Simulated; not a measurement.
Bulk crystal (SnS) after relaxation:

```cif
data_structure
_symmetry_space_group_name_H-M 'Cmcm'
_symmetry_Int_Tables_number 63
_cell_length_a 4.1182
_cell_length_b 11.8196
_cell_length_c 4.1191
_cell_angle_alpha 90.000
_cell_angle_beta 90.000
_cell_angle_gamma 90.000
_cell_volume 200.50
loop_
_atom_site_label
_atom_site_type_symbol
_atom_site_symmetry_multiplicity
_atom_site_Wyckoff_symbol
_atom_site_fract_x
_atom_site_fract_y
_atom_site_fract_z
_atom_site_occupancy
Sn1 Sn 4 c 0.50000 0.62831 0.25000 1
S1 S 4 c 0.50000 0.84829 0.25000 1
```

Miller indices refer to the conventional cell of Cmcm (No. 63), a = 4.118 Å, b = 11.820 Å, c = 4.119 Å, α = 90.00°, β = 90.00°, γ = 90.00°. The bulk's gap is 0.37 eV.

The (010) slab of 8 planes, 9.5 Å thick with 15 Å of vacuum as cut; outer planes S (top) and S (bottom).

Level of theory: DFT PBE, scalar-relativistic, plane waves, PAW. Plane waves to 420 eV, a k mesh through Γ of 9×9×1 on the computed 8-atom cell and Gaussian smearing (0.05 eV); no spin polarisation. The cell repeats along c with a dipole correction in the vacuum.

Results for the relaxed slab:

```
Surface energy (mean of both faces) : 0.76 J/m²
Gap of the slab on the mesh         : 0.14 eV
```

Relaxation lowers the energy by 0.009 J/m² a face; the largest move is 0.145 Å.

```
plane (bottom to top) atoms spacing to next, bulk (Å) relaxed (Å) change (%)
                    1      S                      0.277        0.368       +33.1
                    2     Sn                      3.033        2.881        -5.0
                    3     Sn                      0.277        0.270        -2.3
                    4      S                      2.324        2.351        +1.2
                    5      S                      0.277        0.270        -2.3
                    6     Sn                      3.033        2.881        -5.0
                    7     Sn                      0.277        0.368       +33.0
                    8      S
```

An odd mesh misses points on the zone edge, so a gap read on it can be too wide. Gaps are read on the k points sampled, so a band crossing between them can be missed.

The reference crystal is a form of SnS, which isn't its usual structure.

Wall-clock times, where recorded: PBE cell relaxation (4 atoms), 22 s on 4 threads; PBE single point (2 runs, 4 to 8 atoms), 18 to 63 s each on 1 to 4 threads; PBE relaxation (8 atoms), 3.7 min on one thread. They ran on Arm Neoverse V2 or Intel Xeon Platinum 8259CL (Skylake/Cascade Lake). Launch command of the longest: `dft run input.yaml --threads 1 --pin off --max-ram 2560MiB --backend cpu --events-out ev --progress --plain --runs-dir out`. This isn't a like-for-like benchmark. The hosts were shared, and the program was a development build.
